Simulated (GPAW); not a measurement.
# Cu2O (Cuprite): eps q with LDA+U

The system is Cu2O (Cuprite).

```
Cu O
1.0
     4.26000    0.00000    0.00000
     0.00000    4.26000    0.00000
     0.00000    0.00000    4.26000
Cu O
4 2
Direct
  0.75000 0.25000 0.75000
  0.75000 0.75000 0.25000
  0.25000 0.75000 0.75000
  0.25000 0.25000 0.25000
  0.50000 0.50000 0.50000
  0.00000 0.00000 0.00000
```

* Program: GPAW 26.7.0
* Task: eps q
* Functional: LDA
* Potentials or basis: the program's PAW data sets (release 1.2.1) made for this functional
* Cutoff: 600 eV
* Basis: pw
* k mesh: 5 × 5 × 5
* Occupations: fermi-dirac, width 0.001 eV
* Spin: no spin polarisation
* Hubbard terms: Cu d U = 5.3 eV
* Kernel: RPA
* Response ecut: 60 eV
* Maxiter: 150
* Response k mesh: 5 × 5 × 5
* Response bands: 88

```yaml
Band_gap_on_the_k_mesh: 0.82 eV, direct
```

Wall time 3.6 min on 1 thread of Arm Neoverse V1, with other jobs on the host, peak memory 0.39 GiB.

The gap isn't set beside the measured one, since this odd mesh misses points on the zone boundary.

Caveat: response on these states lacks terms of the Hamiltonian; an odd mesh through Γ misses points on the zone boundary, where band edges often lie.
